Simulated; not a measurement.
**Structures of CaMg$_{2}$Bi$_{2}$: which is lowest?**

Plane-wave DFT with scalar-relativistic PAW potentials, cutoff 420 eV, Γ-centred meshes chosen by cell and gap, Gaussian smearing with energies taken to zero width. Every cell was relaxed (cell and atoms) in a run of its own, within the symmetry of its start. Functional: PBE.

Relaxed structures (starts from databases or built by putting these elements on another compound's sites):
A. P-3m1, 5 atoms in the computed cell, a = 4.790 Å, c = 7.732 Å; sites (symmetry × multiplicity) Ca -3m. × 1, Mg 3m. × 2, Bi 3m. × 2; start: database
B. I4/mmm, 5 atoms in the computed cell, a = 4.503 Å, c = 14.887 Å; sites (symmetry × multiplicity) Ca 4/mmm × 2, Mg -4m2 × 4, Bi 4mm × 4; start: built

Q: Rank them by energy. Could pressure change the order?

A:
```csv
structure,group,E − E(lowest) (meV/atom),V (Å³/atom),gap on mesh (eV)
A,P-3m1,0.0,30.72,0.44
B,I4/mmm,129,30.19,0.00
```

A is lowest, 129 meV/atom under B. The two lowest differ in volume by under 3 %, too little for a first-order estimate of what pressure does to that pair (other pairs aren't weighed here); with rigid cells even 3 % in favour of the higher one would need about 22 GPa. Other structures may lie lower than all of these, and vibrations aren't counted.

Spin-orbit coupling is left out, which matters for the bands of heavy elements. For Tl, Pb and Bi spin-orbit coupling shifts energies too.

Run times: of two timed runs behind this (PBE cell relaxation; inputs of 5 atoms), the shorter needed 2.9 min of wall time and the longer 12 min, on one thread of Arm Neoverse V1. Launch command: `dft run input.yaml --threads 1 --pin off --max-ram 2560MiB --backend cpu --events-out ev --progress --plain --runs-dir out`. The hosts were shared with other jobs. The program was a development build.
